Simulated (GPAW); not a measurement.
# CSO (Cm) in GPAW: band structure with r2SCAN

Aim: the band structure of CSO with r2SCAN.

Everything below comes from runs of GPAW 26.7.0. Logs are shortened: lines on timing, memory, paths and dates and some standing lists are left out, and cuts for length are marked. The log counts tension as positive stress, the text compression.

**1. The structure**

Symmetry: Cm, No. 8, monoclinic system. The conventional cell has a = 5.201 Å, b = 7.256 Å, c = 4.245 Å, α = 90.00°, β = 102.67°, γ = 90.00°. S (site symmetry m) is surrounded by 1 C at 1.56 Å. Around O (site symmetry m) lie 1 C at 1.18 Å. Around C (site symmetry m) lie 1 O at 1.18 Å.

The cell comes from a database or a generator and needn't be the stable form of this composition.

**2. Band structure, r2SCAN**

run.py reads:

```python
from ase import Atoms
from ase.dft.bandgap import bandgap
from ase.io import write
from ase.units import GPa
from gpaw import GPAW, PW

atoms = Atoms(['S', 'O', 'C'],
              cell=[[2.600716, -3.627861, 0.0],
                    [2.600716, 3.627861, 0.0],
                    [-0.93099, 0.0, 4.141623]],
              scaled_positions=[[0.311682, 0.311682, 0.998505],
                                [0.783742, 0.783742, 0.436429],
                                [0.580387, 0.580387, 0.248345]],
              pbc=True)

calc = GPAW(mode=PW(800),
            xc='MGGA_X_R2SCAN+MGGA_C_R2SCAN',
            kpts={'size': (4, 4, 4), 'gamma': True},
            occupations={'name': 'fermi-dirac', 'width': 0.05},
            nbands=17,
            convergence={'density': 1e-05, 'energy': 1e-05},
            maxiter=150,
            txt='gpaw.txt')
atoms.calc = calc
energy = atoms.get_potential_energy()
forces = atoms.get_forces()
stress = atoms.get_stress()
calc.write('gs.gpw')
write('result.traj', atoms)
print(f'Energy: {energy:.6f} eV')
print('Forces (eV/A):')
print(forces.round(4))
print('Stress (GPa):', (stress / GPa).round(3))
print('Fermi level:', round(calc.get_fermi_level(), 4), 'eV')
print(f'Gap: {bandgap(calc)[0]:.4f} eV, direct: {bandgap(calc, direct=True)[0]:.4f} eV')

path = atoms.cell.bandpath('GYFHZIF1,H1Y1XGN,MG', npoints=60, eps=1e-4)
bs_calc = calc.fixed_density(kpts=path, symmetry='off', nbands=31,
                             convergence={'bands': 'CBM+6.0', 'eigenstates': 1e-6}, txt='bands.txt')
bs = bs_calc.band_structure()
bs.write('bs.json')
print(f'Gap on the path: {bandgap(bs_calc)[0]:.4f} eV')
```

Potentials or basis: GPAW PAW data sets (gpaw-data 1.2.1), pw.

The run is started by

```bash
> OMP_NUM_THREADS=1 python run.py
```

gpaw.txt:

```text
__  _  _
 | _ |_)|_||  |
 |__||  | ||/\| - 26.7.0

Input parameters:
  mode=PW(ecut=800.0),
  convergence={'density': 1e-05, 'energy': 1e-05},
  kpts=MonkhorstPack(size=(4, 4, 4), gamma=True),
  maxiter=150,
  nbands=17,
  occupations=Occupations(name='fermi-dirac', width=0.05),
  xc=XC(name='MGGA_X_R2SCAN+MGGA_C_R2SCAN')

Diagonalizing LCAO Hamiltonian
Converting LCAO to pw mode

       S

              O
            C

Atoms  # Å, Bohr magnetons
|   | symbol |        x |         y |        z |    initial magnetic moments |
|---|--------|----------|-----------|----------|-----------------------------|
| 0 |      S | 0.691595 | -0.000000 | 4.135431 | ( 0.0000,  0.0000,  0.0000) |
| 1 |      O | 3.670270 |  0.000000 | 1.807524 | ( 0.0000,  0.0000,  0.0000) |
| 2 |      C | 2.787637 | -0.000000 | 1.028551 | ( 0.0000,  0.0000,  0.0000) |

Unit cell  # Å
| periodic |         x |         y |        z |  lengths |     angles |
|----------|-----------|-----------|----------|----------|------------|
|      yes |  2.600716 | -3.627861 | 0.000000 | 4.463754 |  97.341326 |
|      yes |  2.600716 |  3.627861 | 0.000000 | 4.463754 |  97.341326 |
|      yes | -0.930990 |  0.000000 | 4.141623 | 4.244972 | 108.728558 |

Number of symmetries: 2
Symmetry operations  # r_c * U_cc + t_c -> r_c
|   | kind |            matrix            |
|---|------|------------------------------|
| 0 |  E   |  1, 0, 0,  0, 1, 0,  0, 0, 1 |
| 1 |  σ   |  0, 1, 0,  1, 0, 0,  0, 0, 1 |

BZ-sampling:
  Number of BZ points: 64
  Number of IBZ points: 24

  Monkhorst-Pack size: [4, 4, 4]
  Monkhorst-Pack shift: [0.125, 0.125, 0.125]

K-points  # in reciprocal-cell coordinates
|     |                                coordinates |     weight |
|-----|--------------------------------------------|------------|
|   0 | (  0.00000000,   0.00000000,   0.00000000) | 0.01562500 |
|   1 | (  0.00000000,   0.00000000,   0.25000000) | 0.03125000 |
|   2 | (  0.00000000,   0.00000000,   0.50000000) | 0.01562500 |
|   3 | (  0.25000000,  -0.25000000,   0.00000000) | 0.03125000 |
|   4 | (  0.25000000,  -0.25000000,   0.25000000) | 0.06250000 |
|   5 | (  0.25000000,  -0.25000000,   0.50000000) | 0.03125000 |
|   6 | (  0.25000000,   0.00000000,  -0.25000000) | 0.06250000 |
|   7 | (  0.25000000,   0.00000000,   0.00000000) | 0.06250000 |
|   8 | (  0.25000000,   0.00000000,   0.25000000) | 0.06250000 |
|   9 | (  0.25000000,   0.00000000,   0.50000000) | 0.06250000 |
| ... |                                            |            |
|  23 | (  0.50000000,   0.50000000,   0.50000000) | 0.01562500 |

Plane wave coefficients: 4040
Cutoff: 800.0 eV

Spin-components: 1 (collinear spins)
Bands:           17
Projectors:      15
Spin-degeneracy: 2
Datatype:        complex128

Parallelization:
  kpt:    1
  domain: 1
  band:   1

Density:
  Valence electrons: 16.0
  Components: 1
  Grid points: [30 30 28]
  Charge: 0.0  # |e|

Potential:
  Grid points: [30 30 28]

species:
  S:
    name:    Sulfur
    Z:       16.0
    valence: 6
    core:    10
    charge:  0.0  # [|e|]
    compensation charges:
      type: gauss
      rc: 0.24  # [Å]
      lmax: 2
    cutoffs:
      filter: 1.77  # [Å]
      core: 1.66  # [Å]
    projectors
    | kind |    occ | energy [eV] | rcut [Å] |
    |------|--------|-------------|----------|
    |   3s |  2.000 |     -17.254 |    0.974 |
    |   3p |  4.000 |      -7.008 |    0.979 |
    |    s |        |       9.957 |    0.974 |
    |    p |        |      20.203 |    0.979 |
    |    d |        |       0.000 |    0.900 |

    Using partial waves for S as LCAO basis

  O:
    name:    Oxygen
    Z:       8.0
    valence: 6
    core:    2
    charge:  0.0  # [|e|]
    compensation charges:
      type: gauss
      rc: 0.21  # [Å]
      lmax: 2
    cutoffs:
      filter: 1.17  # [Å]
      core: 0.83  # [Å]
    projectors
    | kind |    occ | energy [eV] | rcut [Å] |
    |------|--------|-------------|----------|
    |   2s |  2.000 |     -23.961 |    0.688 |
    |   2p |  4.000 |      -9.029 |    0.598 |
    |    s |        |       3.251 |    0.688 |
    |    p |        |      18.182 |    0.598 |
    |    d |        |       0.000 |    0.619 |

    Using partial waves for O as LCAO basis

  C:
    name:    Carbon
    Z:       6.0
    valence: 4
    core:    2
    charge:  0.0  # [|e|]
    compensation charges:
      type: gauss
      rc: 0.20  # [Å]
      lmax: 2
    cutoffs:
      filter: 1.14  # [Å]
      core: 1.14  # [Å]
    projectors
    | kind |    occ | energy [eV] | rcut [Å] |
    |------|--------|-------------|----------|
    |   2s |  2.000 |     -13.751 |    0.635 |
    |   2p |  2.000 |      -5.284 |    0.635 |
    |    s |        |      13.461 |    0.635 |
    |    p |        |      21.927 |    0.635 |
    |    d |        |       0.000 |    0.635 |

    Using partial waves for C as LCAO basis

Reference energy: -13926.100314  # eV

eigensolver:
  PPCG
  Converge bands: occupied
  niter=2

density mixing:
  MSR1-Mixer
  Pratt-step length: 0.05
  Maximum mixing coefficient: 0.75
  Old densities: 10
  SVD Regularization: 0.005
  Good broyden scale: 1.0
  Trust region scale: 1.0
  Backstep threshold: 4.0
  History deletion threshold: 6.0
  Fourier metric: weight=20.0, sigma=0.015

occupation numbers:
  Fermi-Dirac:
    width: 0.0500  # eV

poisson solver:
  ecut: 6400.0  # eV

xc functional:
  name: MGGA_X_R2SCAN+MGGA_C_R2SCAN with 2 nearest neighbor stencil

convergence criteria:
- Maximum integral of absolute [dens]ity change: 1e-05 electrons / valence electron
- Maximum [total energy] change in last 3 cyles: 1e-05 eV / valence electron
- Maximum integral of absolute [eigenst]ate change: 4e-08 eV^2 / valence electron
maximum number of iterations: 150

SCF iterations
|iter     | |      energy | eigst |  dens |
|---------|-|-------------|-------|-------|
|iter:   1| |  -31.986301 | +0.57 |       |
|iter:   2| |  -26.164496 | -1.27 | -0.92 |
|iter:   3| |  -25.532485 | -1.31 | -0.97 |
|iter:   4| |  -25.542032 | -2.47 | -1.39 |
|iter:   5| |  -25.550202 | -3.01 | -1.67 |
|iter:   6| |  -25.549759 | -3.91 | -2.45 |
|iter:   7| |  -25.549785 | -5.19 | -3.08 |
|iter:   8| |  -25.549788c| -5.79 | -3.35 |
|iter:   9| |  -25.549789c| -7.25 | -4.12 |
|iter:  10| |  -25.549789c| -8.25c| -4.62 |
|iter:  11| |  -25.549789c| -8.02c| -5.10c|

Converged in 11 steps
Energy contributions relative to reference atoms: (reference = -13926.100314)

Energy contributions:
  Kinetic:          15.946678
  Coulomb:         -19.221928
  Zero:              0.152471
  External:          0.000000
  Xc:              -22.427010
  Entropy:          -0.000000
  Spinorbit:         0.000000
  ----------------------------
  Free energy:     -25.549789
  Extrapolated:    -25.549789

dipole moment: (-2.962142, -0.000000, 12.582868)  # |e|*Ang

Fermi level: -1.479
Eigenvalues  # (at kpt = [0.000, 0.000, 0.000])
| band index |      eig [eV] | occ [0-2] |
|------------|---------------|-----------|
|          0 |       -24.906 |     2.000 |
|          1 |       -16.706 |     2.000 |
|          2 |        -9.534 |     2.000 |
|          3 |        -6.969 |     2.000 |
|          4 |        -6.896 |     2.000 |
|          5 |        -6.839 |     2.000 |
[... 9 lines left out ...]
|         15 |        11.376 |     0.000 |
|         16 |        13.112 |     0.000 |

Gap: 5.367 eV
Transition (v -> c):
  (s=0, k=14, n=7, [0.50, 0.00, 0.00]) -> (s=0, k=21, n=8, [0.50, 0.50, 0.00])
Direct/indirect transitions are different
Direct gap: 5.464 eV
Transition at: (s=0, k=0, n=7, [0.00, 0.00, 0.00])

Forces  # eV/Ang
|        x |       y |        z |
|----------|---------|----------|
|  0.08404 | 0.00000 |  0.07084 |  # S    0
| -1.11784 | 0.00000 | -0.95919 |  # O    1
|  1.03231 | 0.00000 |  0.89136 |  # C    2

Stress tensor  # eV/Ang^3
|        x |        y |        z |
|----------|----------|----------|
| 0.013942 | 0.000000 | 0.011768 |
| 0.000000 | 0.003344 | 0.000000 |
| 0.011768 | 0.000000 | 0.012102 |

# Writing to gs.gpw (mode='')
```

Run time: 2.5 min. Hardware: 1 thread of Intel Xeon 6975P-C (Granite Rapids), shared host; peak memory 0.48 GiB.

Results:

| Property | Result |
| --- | --- |
| Free energy | -25.5498 eV |
| Pressure | -1.6 GPa |
| Largest force | 1.473 eV/Å |
| Band gap on the k mesh | 5.37 eV, indirect (least direct gap 5.46 eV) |
| Band gap along the path | 5.36 eV, indirect (least direct gap 5.44 eV) |

Forces on the atoms (eV/Å):
```
S    0.084  0.000  0.071
O   -1.118  0.000 -0.959
C    1.032  0.000  0.891
```

Levels at the corners of the path, in eV from the valence-band top:
| point | band 5 | band 6 | band 7 | band 8 | band 9 | band 10 | band 11 | band 12 |
| --- | --- | --- | --- | --- | --- | --- | --- | --- |
| Γ | -4.22 | -4.16 | -0.18 | -0.07 | 5.39 | 5.41 | 6.22 | 8.99 |
| Y | -4.52 | -4.40 | -0.34 | -0.31 | 5.76 | 5.92 | 7.90 | 9.77 |
| F | -4.53 | -4.50 | -0.47 | -0.44 | 6.01 | 6.16 | 8.26 | 9.73 |
| H | -4.50 | -4.26 | -0.21 | -0.13 | 5.56 | 5.68 | 7.69 | 9.82 |
| Z | -4.36 | -4.27 | -0.51 | -0.02 | 5.65 | 6.11 | 8.59 | 9.05 |
| I | -4.54 | -4.47 | -0.53 | -0.46 | 6.06 | 6.22 | 8.32 | 9.69 |
| F1 | -4.53 | -4.50 | -0.47 | -0.44 | 6.01 | 6.16 | 8.26 | 9.73 |
| H1 | -4.50 | -4.26 | -0.21 | -0.13 | 5.56 | 5.68 | 7.69 | 9.82 |
| Y1 | -4.52 | -4.40 | -0.34 | -0.31 | 5.76 | 5.92 | 7.90 | 9.77 |
| X | -4.27 | -4.19 | -0.22 | -0.18 | 5.37 | 5.68 | 7.64 | 9.75 |
| Γ | -4.22 | -4.16 | -0.18 | -0.07 | 5.39 | 5.41 | 6.22 | 8.99 |
| N | -4.38 | -4.27 | -0.17 | -0.07 | 5.44 | 5.73 | 7.70 | 9.20 |
| M | -4.40 | -4.27 | -0.41 | 0.00 | 5.56 | 5.92 | 8.62 | 9.12 |
| Γ | -4.22 | -4.16 | -0.18 | -0.07 | 5.39 | 5.41 | 6.22 | 8.99 |

Caveat: the PAW data sets were made with another functional, which shifts forces and pressure a little.
